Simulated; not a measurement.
The system is CuO.

```
Cu O
1.0
     2.34185   -1.71130    0.00000
    -1.49182   -1.71130   -5.05787
     2.34185    5.13390    0.00000
Cu O
4 4
Cartesian
  0.0059 -0.6953 -4.8382
  3.1860 2.4066 -0.2196
  1.5778 2.0647 -2.6395
  1.6140 -0.3534 -2.4183
  -0.0539 -1.8744 -3.5775
  1.3289 1.3158 -4.0093
  0.1793 -0.6038 -1.7610
  2.5875 -0.5489 -0.7679
```

Base run:

* Program: an electronic-structure code
* Functional: PBEsol
* Potentials or basis: built-in PAW
* Cutoff: 420 eV
* Density cutoff: 1680 eV
* k mesh: 9 × 5 × 5
* Occupations: fermi-dirac, width 0.05 eV
* Spin: no spin polarisation
* Hubbard terms: Cu d U = 5.3 eV

Its results: band gap on the k mesh none (metal or under the smearing width); pressure 50.0 GPa; largest force 16.525 eV/Å.

Task: The run is repeated on the same cell with these changes: hubbard terms from Cu d U = 5.3 eV to none; hubbard projectors from ortho-atomic (the default) to none. What comes out?

Result: Band gap on the k mesh none (metal or under the smearing width); pressure 46.9 GPa; largest force 15.618 eV/Å.

Caveats: the pressure on the cell as given is tens of GPa; the run has no spin polarisation; the PAW data sets come from PBE, with cores solved anew for the run's functional, which leaves a small shift of forces and pressure; forces of over 1 eV/Å show positions far from the minimum, so gaps and moduli don't describe the material at rest; U without spin polarisation on a metal has little footing (some runs); semilocal functionals often make such compounds metallic where correlation or magnetic order opens a gap, which also shifts bond lengths (some runs).

Not every run made on this cell is shown here.

Wall time of the runs with 8 atoms in the input: PBEsol band structure, 36 s; PBEsol+U band structure, 53 s. They ran on 4 threads of Arm Neoverse V1. Launch command: `dft run input.yaml --threads 4 --pin off --max-ram 11264MiB --backend cpu --events-out ev --progress --plain --runs-dir out`. This isn't a like-for-like benchmark. The hosts were shared with other jobs. The program was a development build.
